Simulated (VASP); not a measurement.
# Sn4P3 (R-3m) in VASP: single point with PBEsol+D3(BJ)

Aim: the single point of Sn4P3 with PBEsol+D3(BJ).

Program: VASP 6.6.1. These are calculated values, not measurements. Logs are shortened: lines on timing, memory, paths and dates and some standing lists are left out, and cuts for length are marked.

### 1 The crystal as given

The structure is trigonal, space group R-3m (No. 166). The conventional cell has a = 3.984 Å, b = 3.984 Å, c = 35.679 Å, α = 90.00°, β = 90.00°, γ = 120.00°. Around Sn (site symmetry 3m) lie 6 P at 2.77 to 2.97 Å. Sn (site symmetry 3m) is surrounded by 3 P at 2.66 Å. Around P (site symmetry -3m) lie 6 Sn at 2.77 Å. P (site symmetry 3m) is surrounded by 6 Sn at 2.66 to 2.97 Å.

The cell is a database's computed one.

### 2 Single point, PBEsol+D3(BJ)

File INCAR:

```
SYSTEM = Sn4P3
PREC     = Accurate       ! precision mode
ENCUT    = 520            ! plane-wave cutoff, eV
EDIFF    = 1E-7           ! SCF threshold, eV
ISMEAR   = 0              ! smearing method
SIGMA    = 0.1            ! smearing width, eV
LREAL    = .False.        ! projectors in reciprocal space
LASPH    = .True.         ! aspherical terms in the spheres
NELM     = 100            ! most SCF steps
ALGO     = Fast           ! electronic algorithm
ISIF     = 2              ! what is computed and relaxed
LWAVE    = .False.        ! write WAVECAR
LCHARG   = .False.        ! write CHGCAR
GGA      = PS             ! functional
IVDW     = 12             ! dispersion correction
NBANDS   = 44             ! bands
```

File KPOINTS:

```
regular mesh
0
Gamma
  6 6 6
  0 0 0
```

File POSCAR:

```
Sn4P3
1.0
    1.9918564769      1.1499988732     11.8929404635
   -1.9918564769      1.1499988732     11.8929404635
    0.0000000000     -2.2999977463     11.8929404635
Sn P
4 3
Direct
    0.7101337600      0.7101337600      0.7101337600
    0.2898662400      0.2898662400      0.2898662400
    0.8666055900      0.8666055900      0.8666055900
    0.1333944100      0.1333944100      0.1333944100
    0.0000000000      0.0000000000      0.0000000000
    0.5707415400      0.5707415400      0.5707415400
    0.4292584600      0.4292584600      0.4292584600
```

Potentials or basis: VASP PAW PBE potentials, release 64 (Sn_d, P).

Run with:

```bash
$ cat potpaw_PBE.64/Sn_d/POTCAR potpaw_PBE.64/P/POTCAR > POTCAR
$ mpirun -np 1 vasp_std > vasp.out
```

OUTCAR:

```text
SYSTEM = Sn4P3
   PREC = Accurate
   ENCUT = 520
   EDIFF = 1E-7
   ISMEAR = 0
   LREAL = .False.
   LASPH = .True.
   NELM = 100
   ISIF = 2
   GGA = PS
   IVDW = 12
 IVDW          = 12

 ion  position               nearest neighbor table
   1  0.710  0.710  0.710-   5 2.77   5 2.77   5 2.77   7 2.97   7 2.97   7 2.97
   2  0.290  0.290  0.290-   5 2.77   5 2.77   5 2.77   6 2.97   6 2.97   6 2.97
   3  0.867  0.867  0.867-   6 2.66   6 2.66   6 2.66   4 3.31   4 3.31   4 3.31
   4  0.133  0.133  0.133-   7 2.66   7 2.66   7 2.66   3 3.31   3 3.31   3 3.31
   5  0.000  0.000  0.000-   1 2.77   1 2.77   2 2.77   2 2.77   1 2.77   2 2.77
   6  0.571  0.571  0.571-   3 2.66   3 2.66   3 2.66   2 2.97   2 2.97   2 2.97
   7  0.429  0.429  0.429-   4 2.66   4 2.66   4 2.66   1 2.97   1 2.97   1 2.97

  LATTYP: Found a trigonal (rhomboedric) cell.
 ALAT       =    12.1132994061
 COS(alpha) =     0.9459219309

  Lattice vectors:

 A1 = (   1.9918564769,   1.1499988732,  11.8929404635)
 A2 = (  -1.9918564769,   1.1499988732,  11.8929404635)
 A3 = (   0.0000000000,  -2.2999977463,  11.8929404635)

Analysis of symmetry for initial positions (statically):
=====================================================================
 Subroutine PRICEL returns:
 Original cell was already a primitive cell.

 Routine SETGRP: Setting up the symmetry group for a
 trigonal (rhombohedral) supercell.

 Subroutine GETGRP returns: Found 12 space group operations
 (whereof 12 operations were pure point group operations)
 out of a pool of 12 trial point group operations.

The static configuration has the point symmetry D_3d.

Analysis of symmetry for dynamics (positions and initial velocities):
=====================================================================
 Subroutine PRICEL returns:
 Original cell was already a primitive cell.

 Routine SETGRP: Setting up the symmetry group for a
 trigonal (rhombohedral) supercell.

 Subroutine GETGRP returns: Found 12 space group operations
 (whereof 12 operations were pure point group operations)
 out of a pool of 12 trial point group operations.

The dynamic configuration has the point symmetry D_3d.

 Subroutine INISYM returns: Found 12 space group operations
 (whereof 12 operations are pure point group operations),
 and found     1 'primitive' translations

----------------------------------------------------------------------------------------

                                     Primitive cell

  volume of cell :     163.4542

  direct lattice vectors                    reciprocal lattice vectors
     1.991856477  1.149998873 11.892940464     0.251022102  0.144927678  0.028027832
    -1.991856477  1.149998873 11.892940464    -0.251022102  0.144927678  0.028027832
     0.000000000 -2.299997746 11.892940464     0.000000000 -0.289855356  0.028027832

  length of vectors
    12.113299406 12.113299406 12.113299406     0.291207292  0.291207292  0.291207292

  position of ions in fractional coordinates (direct lattice)
     0.710133760  0.710133760  0.710133760
     0.289866240  0.289866240  0.289866240
     0.866605590  0.866605590  0.866605590
     0.133394410  0.133394410  0.133394410
     0.000000000  0.000000000  0.000000000
     0.570741540  0.570741540  0.570741540
     0.429258460  0.429258460  0.429258460

  ion indices of the primitive-cell ions
   primitive index   ion index
                 1           1
                 2           2
                 3           3
                 4           4
                 5           5
                 6           6
                 7           7

----------------------------------------------------------------------------------------

 KPOINTS: regular mesh

Automatic generation of k-mesh.
 Grid dimensions read from file:
 generate k-points for:    6    6    6

 Generating k-lattice:

  Cartesian coordinates                     Fractional coordinates (reciprocal lattice)
     0.041837017  0.024154613  0.004671305     0.166666667  0.000000000  0.000000000
    -0.041837017  0.024154613  0.004671305     0.000000000  0.166666667  0.000000000
     0.000000000 -0.048309226  0.004671305    -0.000000000 -0.000000000  0.166666667

  Length of vectors
     0.048534549  0.048534549  0.048534549

  Shift w.r.t. Gamma in fractional coordinates (k-lattice)
     0.000000000  0.000000000  0.000000000

 Subroutine IBZKPT returns following result:
 ===========================================

 Found     32 irreducible k-points:

 Following reciprocal coordinates:
            Coordinates               Weight
  0.000000  0.000000  0.000000      1.000000
  0.166667 -0.000000 -0.000000      6.000000
  0.333333  0.000000 -0.000000      6.000000
  0.500000  0.000000  0.000000      3.000000
  0.166667  0.166667  0.000000      6.000000
  0.333333  0.166667  0.000000     12.000000
[... 16 lines left out ...]
  0.500000  0.500000  0.166667      6.000000
 -0.333333  0.500000  0.166667     12.000000
 [... further k-points ...]
   k-points           NKPTS =     32   k-points in BZ     NKDIM =     32   number of bands    NBANDS=     44
   number of dos      NEDOS =    301   number of ions     NIONS =      7
   total plane-waves  NPLWV = 729000
   dimension x,y,z NGX =    90 NGY =   90 NGZ =   90
   dimension x,y,z NGXF=   180 NGYF=  180 NGZF=  180
   ions per type =               4   3
   NGX,Y,Z   is equivalent  to a cutoff of  12.35, 12.35, 12.35 a.u.
   NGXF,Y,Z  is equivalent  to a cutoff of  24.70, 24.70, 24.70 a.u.
 SYSTEM =  Sn4P3
   PREC   = accura    normal or accurate (medium, high low for compatibility)
   ISTART =      0    job   : 0-new  1-cont  2-samecut
   ICHARG =      2    charge: 1-file 2-atom 10-const
   ISPIN  =      1    spin polarized calculation?
   LNONCOLLINEAR =      F non collinear calculations
   LSORBIT =      F    spin-orbit coupling
   LASPH  =      T    aspherical Exc in radial PAW
   ENCUT  =  520.0 eV  38.22 Ry    6.18 a.u.  22.52 22.52 22.52*2*pi/ulx,y,z
   NELM   =    100;   NELMIN=  2; NELMDL= -5     # of ELM steps
   EDIFF  = 0.1E-06   stopping-criterion for ELM
   LREAL  =      F    real-space projection
   EDIFFG = 0.1E-05   stopping-criterion for IOM
   NSW    =      0    number of steps for IOM
   IBRION =     -1    ionic relax: 0-MD 1-quasi-New 2-CG
   NFREE  =      0    steps in history (QN), initial steepest desc. (CG)
   ISIF   =      2    stress and relaxation
   ISYM   =      2    0-nonsym 1-usesym 2-fastsym
   POTIM  = 0.5000    time-step for ionic-motion
   TEBEG  =    0.0;   TEEND  =   0.0 temperature during run
   PSTRESS=    0.0 pullay stress
   NELECT =      71.0000    total number of electrons
   NUPDOWN=      -1.0000    fix difference up-down
   EMIN   =  10.00;   EMAX   =-10.00  energy-range for DOS
   EFERMI =   0.00;   METHOD = LEGACY
   ISMEAR =     0;   SIGMA  =   0.10  broadening in eV -4-tet -1-fermi 0-gaus
   EFERMI_NEDOS =   21; number of points for ismear=-14 and -15
   IALGO  =     68    algorithm
   IMIX   =      4    mixing-type and parameters
     AMIX     =   0.40;   BMIX     =  1.00
     AMIX_MAG =   1.60;   BMIX_MAG =  1.00
  volume/ion in A,a.u.               =      23.35       157.58
  Fermi-wavevector in a.u.,A,eV,Ry     =   1.239830  2.342940 20.914597  1.537180
  Thomas-Fermi vector in A             =   2.374297
   LORBIT       =      0    0 simple, 1 ext, 2 COOP (PROOUT), +10 PAW based schemes
   GGA     = PS    functional components
   LHFCALC =     F    Hartree Fock is set to
   AEXX    =    0.0000 exact exchange contribution
   IVDW    =    12    specifies the selected vdW correction
   LEPSILON=     F    determine dielectric tensor
   LRPA    =     F    only Hartree local field effects (RPA)
 non-spin polarized calculation
 RMM-DIIS sequential band-by-band and
 Gauss-broadening in eV      SIGMA  =   0.10
  energy-cutoff  :      520.00
  volume of cell :      163.45
 maximum number of plane-waves:      4442
   NGX = 45   NGY = 45   NGZ = 45

 number of electron      71.0000002 magnetization

 Free energy of the ion-electron system (eV)
  ---------------------------------------------------
  ext. energy  EPLUGINS =         0.00000000
  ---------------------------------------------------
  free energy    TOTEN  =       -34.82805254 eV

  energy without entropy =      -34.81403305  energy(sigma->0) =      -34.82104280

 E-fermi :   7.3515     XC(G=0): -10.3654

 val. band max:        7.3348979368   @ k =   0.5000   0.3333   0.1667
 cond. band min:       7.3542777678   @ k =   0.5000   0.5000   0.3333
 fundamental gap:      0.0193798310
 Fermi energy:         7.3515402596

 k-point     1 :       0.0000    0.0000    0.0000
  band No.  band energies     occupation
      1     -14.0005      2.00000
      2     -14.0005      2.00000
      3     -13.9936      2.00000
      4     -13.9936      2.00000
      5     -13.9820      2.00000
      6     -13.9820      2.00000
[... 36 lines left out ...]
     43      10.4050      0.00000
     44      10.6797      0.00000

 k-point     2 :       0.1667   -0.0000   -0.0000
  band No.  band energies     occupation
      1     -14.0054      2.00000
      2     -13.9976      2.00000
      3     -13.9964      2.00000
      4     -13.9892      2.00000
      5     -13.9874      2.00000
      6     -13.9818      2.00000
[... 36 lines left out ...]
     43      10.9526      0.00000
     44      11.7422      0.00000

 k-point     3 :       0.3333    0.0000   -0.0000
  band No.  band energies     occupation
      1     -14.0187      2.00000
      2     -14.0007      2.00000
      3     -13.9948      2.00000
      4     -13.9940      2.00000
      5     -13.9912      2.00000
      6     -13.9880      2.00000
[... 36 lines left out ...]
     43      11.6104      0.00000
     44      11.9475      0.00000

 k-point     4 :       0.5000    0.0000    0.0000
  band No.  band energies     occupation
      1     -14.0251      2.00000
      2     -14.0071      2.00000
      3     -13.9935      2.00000
      4     -13.9933      2.00000
      5     -13.9928      2.00000
      6     -13.9920      2.00000
[... 882 lines left out ...]
     43      11.4275      0.00000
     44      12.2080      0.00000

 k-point    23 :       0.5000    0.5000    0.1667
  band No.  band energies     occupation
      1     -14.0169      2.00000
      2     -14.0055      2.00000
      3     -13.9983      2.00000
      4     -13.9913      2.00000
      5     -13.9884      2.00000
      6     -13.9848      2.00000
[... 36 lines left out ...]
     43      10.5171      0.00000
     44      12.4522      0.00000

 k-point    24 :      -0.3333    0.5000    0.1667
  band No.  band energies     occupation
      1     -14.0213      2.00000
      2     -14.0127      2.00000
      3     -13.9948      2.00000
      4     -13.9882      2.00000
      5     -13.9841      2.00000
      6     -13.9817      2.00000
[... 36 lines left out ...]
     43      11.4295      0.00000
     44      11.6256      0.00000

 [... further k-points ...]

------------------------ aborting loop because EDIFF is reached ----------------------------------------

 Edisp (eV)   -2.49254

 E8    (eV) :    -1.6619

  FORCE on cell =-STRESS in cart. coord.  units (eV):
  Direction    XX          YY          ZZ          XY          YZ          ZX
  --------------------------------------------------------------------------------------
  -------------------------------------------------------------------------------------
  Total      -4.00626    -4.00626    -4.76898     0.00000    -0.00000     0.00000
  in kB     -39.26939   -39.26939   -46.74558     0.00000    -0.00000     0.00000
  external pressure =      -41.76 kB  Pullay stress =        0.00 kB

 VOLUME and BASIS-vectors are now :
 -----------------------------------------------------------------------------
  energy-cutoff  :      520.00
  volume of cell :      163.45
      direct lattice vectors                 reciprocal lattice vectors
     1.991856477  1.149998873 11.892940464     0.251022102  0.144927678  0.028027832
    -1.991856477  1.149998873 11.892940464    -0.251022102  0.144927678  0.028027832
     0.000000000 -2.299997746 11.892940464     0.000000000 -0.289855356  0.028027832

 POSITION                                       TOTAL-FORCE (eV/Angst)
 -----------------------------------------------------------------------------------
      0.00000      0.00000     25.33674         0.000000     -0.000000     -0.010002
      0.00000      0.00000     10.34209         0.000000      0.000000      0.010002
      0.00000      0.00000     30.91947         0.000000     -0.000000     -0.013998
      0.00000      0.00000      4.75936         0.000000      0.000000      0.013998
      0.00000      0.00000      0.00000         0.000000     -0.000000      0.000000
      0.00000      0.00000     20.36339         0.000000      0.000000      0.101763
      0.00000      0.00000     15.31544         0.000000     -0.000000     -0.101763
 -----------------------------------------------------------------------------------
    total drift:                                0.000000     -0.000000      0.000000

  FREE ENERGIE OF THE ION-ELECTRON SYSTEM (eV)
  ---------------------------------------------------
  free  energy   TOTEN  =       -37.3205912763 eV

  energy  without entropy=      -37.3065717831  energy(sigma->0) =      -37.31358153
```

Wall time 30 min (1 thread of Intel Xeon 6975P-C (Granite Rapids), shared host); peak memory 1.4 GiB.

What came out:

* Free energy: -37.3206 eV
* Pressure: -4.2 GPa
* Largest force: 0.102 eV/Å
* Band gap on the k mesh: none (metal or under the smearing width)
* Dispersion energy per atom: -0.356 eV

Forces in eV/Å, atoms in the order of the input:
```
Sn   0.000  0.000 -0.010
Sn   0.000  0.000  0.010
Sn   0.000  0.000 -0.014
Sn   0.000  0.000  0.014
P    0.000  0.000  0.000
P    0.000  0.000  0.102
P    0.000  0.000 -0.102
```

Stress tensor (GPa, compression positive):
```
-3.93  0.00  0.00
 0.00 -3.93  0.00
 0.00  0.00 -4.67
```

Levels at points of the mesh, in eV from the Fermi level:
```csv
k point,band 31,band 32,band 33,band 34,band 35,band 36,band 37,band 38,band 39,band 40
"(0.00, 0.00, 0.00)",-1.20,-1.11,-1.11,0.03,0.14,0.73,1.41,1.41,2.49,2.82
"(0.50, 0.00, 0.00)",-3.10,-2.80,-2.25,-2.21,-1.83,0.31,0.39,1.13,1.86,2.40
"(0.50, 0.50, 0.00)",-3.08,-2.47,-2.13,-1.94,-1.03,-0.80,0.13,1.80,1.93,2.29
"(0.50, 0.50, 0.50)",-1.20,-1.11,-1.11,-1.11,0.57,0.80,1.62,1.62,2.06,2.06
```

Caveat: the PAW data sets were made with another functional, which shifts forces and pressure a little; pairwise dispersion overbinds metals, which lowers pressure and volume.
